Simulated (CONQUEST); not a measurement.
**HfO2 under changes of volume**

One of the cells (11.152 Å³/atom); the others are scaled copies at fixed shape and fractional positions:

```xyz
6
Lattice="3.6169 0.0000 0.0000 0.0000 3.6169 0.0000 0.0000 0.0000 5.1150" Properties=species:S:1:pos:R:3 pbc="T T T"
Hf    0.0000    0.0000    0.0000
Hf    1.8084    1.8084    2.5575
O     0.0000    1.8084    1.2788
O     1.8084    0.0000    3.8363
O     0.0000    1.8084    3.8363
O     1.8084    0.0000    1.2788
```

Measurements of this composition are mostly on another form, of space group No. 14.

| Item | Value |
| --- | --- |
| Program | CONQUEST 1.3 |
| Functional | PBEsol |
| Potentials or basis | PseudoDojo NC PBEsol, DZP, grid of 40 × 40 × 60 points |
| k mesh | 7 × 7 × 5 |
| Occupations | fermi-dirac, width 0.05 eV |
| Spin | no spin polarisation |

```csv
volume (Å³/atom),energy over the lowest point (meV/atom),pressure (GPa),gap on the mesh (eV)
10.483,5.61,6.7,3.59
10.706,0.00,1.5,3.53
10.929,1.63,-3.7,3.48
11.152,?,?,?
11.375,25.80,-13.1,3.38
11.598,46.42,-16.3,3.34
11.821,71.35,-19.4,3.29
```

**Question.** What does the run at 11.152 Å³/atom give?

**Answer.** Energy over the lowest point 10.50 meV/atom; pressure -9.2 GPa; gap on the mesh 3.43 eV.

Worked out: A Birch-Murnaghan fit of order 3 (a polynomial in V^(-2/3)) to the other rows has its minimum at 10.76 Å³/atom with B0 = V·E''(V) = 266 GPa and B' = 5.2. It gives 10.77 meV/atom at 11.152 Å³/atom, against the run's 10.50, and -dE/dV = -8.7 GPa, against -9.2. A straight line through the other rows of the gap, of slope -2.46 eV per unit of ln V, gives 3.43 eV, against the run's 3.43.

Energies are extrapolated to zero smearing.

Caveats: spin-orbit coupling is left out, which moves the levels of the heavy elements; an odd mesh through Γ misses points on the zone boundary, where band edges often lie; the basis of atomic orbitals isn't converged, which shifts pressures, moduli and gaps; the run breaks the cell's symmetry a little.

Timing: 7 timed runs behind this (PBEsol equation of state) needed 83 to 91 s of wall time each (median 88 s), on one thread of AMD EPYC 9R45 (Zen 5). Launch command: `OMP_NUM_THREADS=1 Conquest`. The hosts were shared with other jobs.
